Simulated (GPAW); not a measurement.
PbO (Litharge):

```xyz
4
Lattice="3.9900 0.0000 0.0000 0.0000 3.9900 0.0000 0.0000 0.0000 5.0100" Properties=species:S:1:pos:R:3 pbc="T T T"
Pb    1.9950    0.0000    3.8076
Pb    0.0000    1.9950    1.2024
O     1.9950    1.9950    0.0000
O     0.0000    0.0000    0.0000
```

Base run:

```yaml
Program: GPAW 26.7.0
Functional: PBE
Potentials_or_basis: GPAW PAW data sets (gpaw-data 1.2.1)
Cutoff: 600 eV
Basis: pw
k_mesh: 6 × 6 × 5
Occupations: fermi-dirac, width 0.05 eV
Spin: no spin polarisation
```

Its results: band gap on the k mesh 1.13 eV, indirect (least direct gap 2.14 eV); pressure 0.0 GPa; largest force 0.081 eV/Å.

Problem. The run is repeated on the same cell with these changes: cutoff from 600 eV to 650 eV; k mesh from 6 × 6 × 5 to 5 × 5 × 4. What comes out?

Solution. Band gap on the k mesh 1.59 eV, indirect (least direct gap 2.39 eV); pressure 1.2 GPa; largest force 0.079 eV/Å.

Caveats: the cutoff is short for stress and forces, so pressures can be off by a GPa or more; spin-orbit coupling is left out, which as a rule narrows the gap of such compounds by several tenths of an eV; an odd mesh through Γ misses points on the zone boundary, where band edges often lie.

Run times: of two timed runs behind this (PBE single point; inputs of 4 atoms), the shorter took 51 s of wall time and the longer 85 s, on one thread of Arm Neoverse V2 or Intel Xeon at 2.5 GHz (Skylake/Cascade Lake). The hosts were shared with other jobs.
